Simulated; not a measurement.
Ba$_{2}$N

```yaml
crystal:
  lattice:
    - [2.02281, 1.16787, 7.67497]
    - [-2.02281, 1.16787, 7.67497]
    - [0.00000, -2.33574, 7.67497]
  atoms:
    - { symbol: Ba, position: [0.73193, 0.73193, 0.73193] }
    - { symbol: Ba, position: [0.26807, 0.26807, 0.26807] }
    - { symbol: N, position: [0.00000, 0.00000, 0.00000] }
```

Atom numbers follow the list: Ba1, Ba2, N3.

The conventional cell has a = 4.046 Å, b = 4.046 Å, c = 23.025 Å, α = 90.00°, β = 90.00°, γ = 120.00°. Ba (atom 1) is surrounded by 3 N at 2.78 Å. N (atom 3) is surrounded by 6 Ba at 2.78 Å.

Structure from Materials Project entry mp-1892 (possibly hypothetical), not relaxed further.

No spin–orbit coupling, which matters for the heavy atoms here.

All numbers are computed: DFT, r2SCAN, all-electron LAPW, scalar-relativistic; DFT, r2SCAN, PAW with the program's default frozen-core files, scalar-relativistic.

For LAPW: a Γ-centred 10×10×10 k mesh, Fermi–Dirac smearing of 0.08 eV, basis error target 0.5 meV/atom, no spin polarisation. PAW takes a cutoff of 500 eV at this cell (files made with PBE, cores remade for this functional). The runs share mesh, smearing and spin set-up. Values come from LAPW unless marked.

* Pressure at this cell: -7.9 kbar
* Band gap: none: with an odd electron count and no spin polarisation the bands can't all be full, a metal in this set-up (spin order or a larger cell could open a gap)
* Largest force: 0.0070 Ry/bohr on Ba1
* Density of states at the Fermi level (0.2 eV bin): 1.46 states/eV per cell
* Löwdin charges (with 1.01 e of the cell spilling out of the atomic basis, so their sizes and signs hang on that basis): Ba1 1.39, N3 -1.76 e
* Bader charges (from the PAW run): Ba1 +0.92, N3 -1.83 e
* Volume per atom: 36.26 Å³

Of two timed runs behind this (inputs of 3 atoms), the shorter took 50 s of wall time and the longer 94 s, on one thread of Intel Xeon Platinum 8488C (Sapphire Rapids). Launch command: `dft run input.yaml --threads 1 --pin off --max-ram 4096MiB --backend cpu --events-out ev --progress --plain --runs-dir out`. The hosts were shared, and the program was a development build.
